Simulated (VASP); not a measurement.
Here is a VASP 6.6.1 calculation.

File INCAR:

```
PREC = Accurate
ENCUT = 520
EDIFF = 1E-7
ISMEAR = -1
SIGMA = 0.05
LREAL = F
LASPH = T
NELM = 100
ALGO = Normal
ISIF = 2
LWAVE = F
LCHARG = T
GGA = PE
LELF = T
LVHAR = T
NBANDS = 20
```

KPOINTS

```
regular mesh
0
Gamma
  9 9 8
```

Contents of POSCAR:

```
TaRu
1.0
    3.0530000000      0.0000000000      0.0000000000
    0.0000000000      3.0530000000      0.0000000000
    0.0000000000      0.0000000000      3.3890000000
Ta Ru
1 1
Direct
    0.5000000000      0.5000000000      0.5000000000
    0.0000000000      0.0000000000      0.0000000000
```

Potentials or basis: VASP PAW PBE potentials, release 64 (Ta_pv, Ru_pv).

Command:

```bash
$ cat potpaw_PBE.64/Ta_pv/POTCAR potpaw_PBE.64/Ru_pv/POTCAR > POTCAR
$ mpirun -np 1 vasp_std > vasp.out
```

Q: Predict the band gap on the k mesh.

A: None (metal or under the smearing width).

Q: Estimate the pressure.

A: 3.4 GPa.

Stress tensor (GPa, compression positive):
```
3.14 0.00 0.00
0.00 3.14 0.00
0.00 0.00 3.87
```

Spin-orbit coupling is left out, which matters for the levels of Ta.

Cost: the PBE single point behind this (2 atoms in its input) took 34 s of wall time on one MPI rank of Intel Xeon Platinum 8488C (Sapphire Rapids). The host was shared, so the time is rough.
